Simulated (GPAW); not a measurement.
Ti3In, 4 atoms in the cell. It takes space group Fm-3m (No. 225, cubic). Conventional cell: a = 6.642 Å, b = 6.642 Å, c = 6.642 Å, α = 90.00°, β = 90.00°, γ = 90.00°. In (site symmetry m-3m) has 8 Ti at 2.88 Å as nearest neighbours. Ti (site symmetry -43m) is surrounded by 4 In at 2.88 Å and 4 Ti at 2.88 Å. Ti (site symmetry m-3m) is surrounded by 8 Ti at 2.88 Å. The cell comes from a database or a generator and needn't be the stable form of this composition.

| Item | Value |
| --- | --- |
| Program | GPAW 26.7.0 |
| Task | band structure |
| Functional | PBEsol |
| Potentials or basis | PAW data sets generated in the run's folder for this functional |
| Cutoff | 600 eV |
| Basis | pw |
| k mesh | 7 × 7 × 7 |
| Occupations | fermi-dirac, width 0.05 eV |
| Spin | no spin polarisation |
| Maxiter | 150 |
| Band path | GXWKGLUWLK,UX |
| Band points | 80 |

Potentials or basis: PAW data sets generated in the run's folder for this functional, pw.

Command:

```bash
$ gpaw-setup -f PBEsol In Ti
$ OMP_NUM_THREADS=1 python run.py
```

Hardware: 1 thread of Intel(R) Xeon(R) Platinum 8488C (Sapphire Rapids), on a shared host.

Estimate the wall time of this run.

Wall time 3.2 min on 1 thread of Intel(R) Xeon(R) Platinum 8488C (Sapphire Rapids), with other jobs on the host, peak memory 0.5 GiB. Counts: scf iterations 18, plane waves 2463, bands 44, k points 20.
